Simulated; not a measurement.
## Cu: equation of state with r2SCAN

The system is Cu.

```
Cu
1.0
     1.21846   -3.97638    0.00000
     1.21846    3.97638    0.00000
     0.00000    0.00000    2.47550
Cu
2
Direct
  0.86613 0.13387 0.75000
  0.13387 0.86613 0.25000
```

This isn't the form of Cu at room conditions, which is fcc.

* Program: an electronic-structure code
* Task: equation of state
* Functional: r2SCAN
* Potentials or basis: all-electron LAPW, scalar-relativistic
* Basis error allowed: 0.001 eV/atom
* k mesh: 11 × 11 × 11
* Occupations: fermi-dirac, width 0.05 eV
* Spin: no spin polarisation

* Equilibrium volume: 12.01 Å³/atom
* Bulk modulus at fixed shape and positions: 146 GPa
* Pressure derivative of the bulk modulus: 5.0

Energy against volume, from the lowest point:
| volume (Å³/atom) | energy (meV/atom) |
| --- | --- |
| 11.274 | 23.15 |
| 11.514 | 10.01 |
| 11.754 | 2.53 |
| 11.994 | 0.00 |
| 12.234 | 1.88 |
| 12.474 | 7.69 |
| 12.714 | 16.96 |

All runs of the series together: 4 min on 1 thread of AMD EPYC 7R13 Processor (Zen 3) (shared host).

Caveat: the cell was scaled at fixed shape and fractional positions, which overstates the stiffness of a crystal with free parameters, most of all of layers and chains.
